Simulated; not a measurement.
# Li2O with a defect (Li vacancy): a single-point run

Aim: the field gradients at the nuclei of Li2O with a defect (Li vacancy), from a sound single-point run.

Method: DFT, PBE, plane-wave PAW, default files, scalar-relativistic.

### Step 1. The structure to begin with

Symmetry: F-43m, No. 216, cubic system. The conventional cell has a = 9.220 Å, b = 9.220 Å, c = 9.220 Å, α = 90.00°, β = 90.00°, γ = 90.00°. Li (site symmetry 2mm) has 4 O at 2.00 Å as nearest neighbours. Li (site symmetry -43m) is surrounded by 4 O at 2.00 Å. O (site symmetry 3m) is surrounded by 7 Li at 2.00 Å. O (site symmetry 3m) has 8 Li at 2.00 Å as nearest neighbours.

The input asks for a charge of -1 e on the cell.

As a file:

```
Li O
1.0
     0.00000    4.61000    4.61000
     4.61000    0.00000    4.61000
     4.61000    4.61000    0.00000
Li O
15 8
Direct
  0.12500 0.12500 0.62500
  0.12500 0.62500 0.12500
  0.12500 0.62500 0.62500
  0.62500 0.12500 0.12500
  0.62500 0.12500 0.62500
  0.62500 0.62500 0.12500
  0.62500 0.62500 0.62500
  0.37500 0.37500 0.37500
  0.37500 0.37500 0.87500
  0.37500 0.87500 0.37500
  0.37500 0.87500 0.87500
  0.87500 0.37500 0.37500
  0.87500 0.37500 0.87500
  0.87500 0.87500 0.37500
  0.87500 0.87500 0.87500
  0.00000 0.00000 0.00000
  0.00000 0.00000 0.50000
  0.00000 0.50000 0.00000
  0.00000 0.50000 0.50000
  0.50000 0.00000 0.00000
  0.50000 0.00000 0.50000
  0.50000 0.50000 0.00000
  0.50000 0.50000 0.50000
```

### Step 2. Input and run

input.yaml

```yaml
crystal:
  lattice:
    - [0.0, 4.61, 4.61]
    - [4.61, 0.0, 4.61]
    - [4.61, 4.61, 0.0]
  atoms:
    - { symbol: Li, position: [0.125, 0.125, 0.625] }
    - { symbol: Li, position: [0.125, 0.625, 0.125] }
    - { symbol: Li, position: [0.125, 0.625, 0.625] }
    - { symbol: Li, position: [0.625, 0.125, 0.125] }
    - { symbol: Li, position: [0.625, 0.125, 0.625] }
    - { symbol: Li, position: [0.625, 0.625, 0.125] }
    - { symbol: Li, position: [0.625, 0.625, 0.625] }
    - { symbol: Li, position: [0.375, 0.375, 0.375] }
    - { symbol: Li, position: [0.375, 0.375, 0.875] }
    - { symbol: Li, position: [0.375, 0.875, 0.375] }
    - { symbol: Li, position: [0.375, 0.875, 0.875] }
    - { symbol: Li, position: [0.875, 0.375, 0.375] }
    - { symbol: Li, position: [0.875, 0.375, 0.875] }
    - { symbol: Li, position: [0.875, 0.875, 0.375] }
    - { symbol: Li, position: [0.875, 0.875, 0.875] }
    - { symbol: O, position: [0.0, 0.0, 0.0] }
    - { symbol: O, position: [0.0, 0.0, 0.5] }
    - { symbol: O, position: [0.0, 0.5, 0.0] }
    - { symbol: O, position: [0.0, 0.5, 0.5] }
    - { symbol: O, position: [0.5, 0.0, 0.0] }
    - { symbol: O, position: [0.5, 0.0, 0.5] }
    - { symbol: O, position: [0.5, 0.5, 0.0] }
    - { symbol: O, position: [0.5, 0.5, 0.5] }
total_charge: -1
kpoints:
  mp_grid: { grid: [4, 4, 4] }
scf:
  occupations: { method: fermi_dirac, width: 0.01 }
  max_iter: 100
hamiltonian:
  xc: pbe
  pseudopotentials: { kind: paw }
output:
  forces: true
  stress: true
  populations: true
  efg:
    quadrupole_moments_barn: { Li: -0.0401, O: -0.02558 }
    contact_densities: true
magnetization:
  spin_polarized: true
  initial_magnetization: 40
```

Started as:

```console
dft run input.yaml --threads 1 --pin off --max-ram 2560MiB --backend cpu --events-out ev --progress --plain --runs-dir out
```

What happens when this is run?

The program finished normally, with warnings (seeded moment not kept). Its log warns: «the starting moments were not kept: the SCF closed with an absolute magnetisation of 5.2e-6 μB, where they sum to 40 μB in size (23 sites) ...»

The suspect setting: magnetization.spin_polarized is true; magnetization.initial_magnetization is 40. What could go wrong: unrealistic starting moment. The run ends with a total moment of 0.00 μB. It still converged here, which does not make the setting sound.

To check: delete magnetization.spin_polarized and magnetization.initial_magnetization (the default then holds).

Cost: of two timed runs behind this (inputs of 23 atoms), the shorter took 14 s of wall time and the longer 51 s, on one thread of Arm Neoverse V1. The hosts were shared with other jobs. The program was a development build.
